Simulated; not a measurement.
NaVF$_{3}$: a run of the program with trial settings.

```yaml
crystal:
  lattice:
    - [4.167837, 0.0, 0.0]
    - [0.0, 4.167837, 0.0]
    - [0.0, 0.0, 4.167837]
  atoms:
    - { symbol: Na, position: [0.77, 0.115, 0.232] }
    - { symbol: V, position: [1.27, 0.615, 0.732], spin: 2.44 }
    - { symbol: F, position: [0.77, 0.615, 0.732] }
    - { symbol: F, position: [1.27, 0.115, 0.732] }
    - { symbol: F, position: [1.27, 0.615, 0.232] }
basis:
  ecutwfc: 420
kpoints:
  mp_grid: { kspacing: 1.4 }
hamiltonian:
  xc: pbe
  hubbard: { sites: [{ species: V, l: d, u_eff: 3.7 }] }
scf:
  occupations: { method: tetrahedron }
  lower_state_search: "off"
output:
  forces: true
  stress: true
  eigenvalues: true
  populations: true
  optics: { e_range: [0, 10], sigma: 0.2 }
magnetization:
  spin_polarized: true
```

Command:

```bash
dft run input.yaml --threads 1 --pin off --max-ram 1331MiB --backend cpu --events-out ev --progress --plain --runs-dir out
```

From the log (HF is the Harris–Foulkes energy, dr2 the density residual in eV):

```text
V: projections on atomic orbitals take those of the free atom [Ne] 3s2 3p6 3d3 4s2, of charge +0.00 (hamiltonian.pseudopotentials.projection_atoms); the dataset's partial waves leave at most 5.8e-7 of an orbital's norm unspanned inside its sphere
F: projections on atomic orbitals take those of the free atom [He] 2s2 2p5, of charge +0.00 (hamiltonian.pseudopotentials.projection_atoms); the dataset's partial waves leave at most 1.6e-8 of an orbital's norm unspanned inside its sphere
band count auto-derived: 33 (N_el = 43.0; filled up to band 22; 28 by the electrons, moments and atoms)
Pseudopotential: Na, paw, valence charge 9, recommended cutoff 420 eV (normal)
Pseudopotential: V, paw, valence charge 13, recommended cutoff 420 eV (normal)
Pseudopotential: F, paw, valence charge 7, recommended cutoff 420 eV (normal)
Crystal: 5 atoms, lattice volume = 72.399 Å³
Basis set: ecut = 420 eV, 1365 PW (Γ), exchange–correlation on 60×60×60 points (8 copies of the dense FFT grid, shifted against one another)
Bands: 33, of which v1, the nominal top of the filled ones, is band 22 counted from 1 (21 counted from 0)
Symmetry: 48 space group operations
Space group: Pm-3m (ITA 221), of the structure as read, at distance tolerance 4.2e-5 Å
k-points: 4 of 8
Initial density: superposition of atomic densities
Starting moments: Σ|m| = 2.44 μB on 1 of 5 sites
SCF iter   1: HF=-6835.264194 eV  Δρ=2.03e-1 (↑2.03e-1 ↓1.09e-1) dr2=7.07e1  dr2_m=2.08e0  M=3.179 μB ∫|m|=4.076 μB
spin=Collinear: Kerker preconditioning applied to the charge; magnetization (m = ρ↑ − ρ↓) channel mixes plain (no charge-response kernel on spin).
SCF iter   2: HF=-6825.746489 eV  Δρ=4.73e-2 (↑4.73e-2 ↓3.76e-2) dr2=2.74e0  dr2_m=4.33e-1  M=3.000 μB ∫|m|=3.190 μB
spin=Collinear: Resta preconditioning applied to the charge; magnetization (m = ρ↑ − ρ↓) channel mixes plain (no charge-response kernel on spin).
SCF iter   3: HF=-6826.209516 eV  Δρ=3.45e-2 (↑3.45e-2 ↓2.57e-2) dr2=1.26e0  dr2_m=2.74e-1  M=3.000 μB ∫|m|=3.133 μB
SCF iter   4: HF=-6826.396169 eV  Δρ=2.02e-2 (↑2.02e-2 ↓1.61e-2) dr2=8.55e-2  dr2_m=1.83e-1  M=3.000 μB ∫|m|=3.087 μB
   ...
SCF iter  15: HF=-6827.031456 eV  Δρ=9.42e-7 (↑7.22e-7 ↓9.42e-7) dr2=3.04e-9  dr2_m=1.04e-10  M=3.000 μB ∫|m|=3.042 μB
SCF iter  16: HF=-6827.031456 eV  Δρ=2.34e-7 (↑2.34e-7 ↓2.17e-7) dr2=5.31e-11  dr2_m=9.24e-12  M=3.000 μB ∫|m|=3.042 μB
SCF iter  17: F=-6827.031456 eV  HF=-6827.031456 eV  Δρ=1.06e-7 (↑1.06e-7 ↓7.27e-8) dr2=7.84e-12  dr2_m=1.91e-12  M=3.000 μB ∫|m|=3.042 μB
SCF 1 converged in 17 iterations: F = -6827.031456 eV  dr2 = 7.84e-12
this state was not tested for a lower state beside it, because cold or Methfessel-Paxton smearing, or corrected tetrahedra, fill the levels in a way that the test cannot read (fill_not_monotonic; see scf.lower_state_search)
SCF converged after 17 iterations
Magnetization: 3.0000 μB (23.0000 up, 20.0000 down)
Absolute magnetization: 3.0436 μB (∫|ρ↑−ρ↓|, with the PAW one-centre terms)
Per-site moments (μB) at R_I (Å): [(0.0011, 1.2156), (2.2630, 0.8596), (0.0253, 0.8596), (0.0253, 0.8596), (0.0253, 0.8596)]
Free energy (F): -6827.031456 eV
E sigma→0 (E₀):  -6827.031456 eV
Fermi energy:    5.593815 eV
--- Forces (eV/Å), atoms counted from 1 ---
  atom   1  Na    -0.00000000    -0.00000000    -0.00000000
  atom   2  V     -0.00000000    -0.00000000    -0.00000000
  atom   3  F     -0.00000000     0.00000000     0.00000000
  atom   4  F      0.00000000    -0.00000000     0.00000000
  atom   5  F      0.00000000     0.00000000    -0.00000000
--- Stress (GPa, compression-positive) ---
        0.304519       0.000000       0.000000
        0.000000       0.304519       0.000000
        0.000000       0.000000       0.304519
  P = ⅓ Tr σ = 0.3045 GPa (3.045 kbar)
```

The inputs are trials, many of them unsound on purpose. Their numbers show the effect of the settings and aren't properties of the material. Under a U the state reached may not be the lowest.

Timing: 5 timed runs behind this took 2.2 to 35 s of wall time each (median 4.7 s), on one thread (processor not recorded). Of these: PBE single point, 9 s; PBE+U single point, 35 s. The times give a sense of scale, and aren't a controlled comparison. The program was a development build.
